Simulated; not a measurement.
How much do the gradients of InSb depend on the method?

Cell: a structure deposited in the COD, its atoms then relaxed with PBE in this cell.

```yaml
crystal:
  lattice:
    - [5.35700, 0.00000, 0.00000]
    - [0.00000, 5.71200, 0.00000]
    - [0.00000, 0.00000, 3.06300]
  atoms:
    - { symbol: In, position: [0.00000, 0.00000, 0.17224] }
    - { symbol: In, position: [0.50000, 0.50000, 0.82776] }
    - { symbol: Sb, position: [0.50000, 0.00000, 0.71496] }
    - { symbol: Sb, position: [0.00000, 0.50000, 0.28504] }
```

Sites (sets of like atoms) are named by element and the number of their first atom in this list.

First run. Method: Kohn–Sham DFT, PBE, plane waves and PAW, scalar-relativistic, 420 eV cutoff, Γ-centred 9×8×15 k-points, Fermi–Dirac smearing 0.05 eV.

```json
{"site": "In", "atom": "1", "V_zz (10²¹ V/m²)": "-5.66", "η": "0.35"}
{"site": "Sb", "atom": "3", "V_zz (10²¹ V/m²)": "12.03", "η": "0.95"}
```

Second run. The same atoms and settings, except that the functional is PBEsol.

**Question.** Given the first result, estimate the second.

**Answer.** 

| site | atom | V_zz | η | change of V_zz |
| --- | --- | --- | --- | --- |
| In | 1 | -5.59 | 0.34 | +0.07 |
| Sb | 3 | 11.73 | 0.96 | -0.30 |

The largest change of V_zz is on Sb, from 12.03 to 11.73. In per cent, |V_zz| changes by -1 on In, -3 on Sb (all sites that start above 2).

With no gap above 0.1 eV, as in a metal, the gradients can converge slowly in k. Without spin–orbit coupling (the program notes it for In and Sb) the gradients can shift by some per cent, and by up to a factor of two, as the program warns.
For the first run: At this cell the PBE pressure is 14 GPa, so with PBE the cell would grow if it were relaxed. The entry's cell may itself be off. With these PAW files V_zz is typically within 2 to 3 % of all-electron values, but misses above 10 % occur on Sb.
For the second run: At this cell the PBEsol pressure is 10 GPa, so with PBEsol the cell would grow if it were relaxed.

Cost: of two timed runs behind this (inputs of 4 atoms), the shorter needed 47 s of wall time and the longer 2.3 min, on one thread of Intel Xeon Platinum 8259CL (Skylake/Cascade Lake). Launch command: `dft run input.yaml --threads 1 --pin off --max-ram 3072MiB --backend cpu --events-out ev --progress --plain --runs-dir out`. The hosts were shared, and the program was a development build.
